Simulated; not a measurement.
Bulk crystal (TiS$_{3}$) after relaxation:

```
Ti S
1.0
     4.90392    0.00000    0.01798
     0.00000    3.37302    0.00000
    -1.11792    0.00000    8.60988
Ti S
2 6
Cartesian
  1.2198 0.8433 1.3402
  2.5662 2.5298 7.2877
  1.5258 0.8433 5.8193
  2.2602 2.5298 2.8085
  3.6792 0.8433 0.4583
  0.1068 2.5298 8.1696
  3.5778 0.8433 5.7760
  0.2082 2.5298 2.8518
```

Miller indices refer to the conventional cell of P2_1/m (No. 11), a = 4.904 Å, b = 3.373 Å, c = 8.682 Å, α = 90.00°, β = 97.19°, γ = 90.00°. The bulk's gap is 0.23 eV.

Consider the (001) slab of 10 planes, 11.3 Å thick with 15 Å of vacuum as cut; outer planes Ti (top) and Ti (bottom), all atoms relaxed.

Method: DFT PBE+D3(BJ), scalar-relativistic, plane waves, PAW. Plane waves to 420 eV, a k mesh through Γ of 10×7×1 on the computed 12-atom cell and Gaussian smearing (0.05 eV); no spin polarisation. The cell repeats along c with a dipole correction in the vacuum.

The slab isn't stoichiometric (TiS2), so its surface energy depends on the chemical potentials and isn't given.

(1) Predict the gap of the slab on the mesh.

(2) Estimate the work function.

(3) The top two planes lie 0.891 Å apart in the bulk. How does relaxation change this?

Spin polarisation was left out, and a magnetic state may lie lower. In some of the runs charge leaks into the vacuum, so their work functions can be off. Gaps are read on the k points sampled, so a band crossing between them can be missed.

## Answers

(1) None (metal or semimetal).

(2) 3.12 eV.

(3) The spacing becomes 0.025 Å (-97.1 %).

Wall-clock times, where recorded: PBE+D3(BJ) single point (2 runs, 8 to 12 atoms), 54 to 71 s each on one thread (processor not recorded); PBE+D3(BJ) cell relaxation (8 atoms), 2.4 min on 2 threads of Arm Neoverse V1; PBE+D3(BJ) relaxation (12 atoms), 8.3 min on one thread (processor not recorded). This isn't a like-for-like benchmark. Some hosts were shared, and the program was a development build.
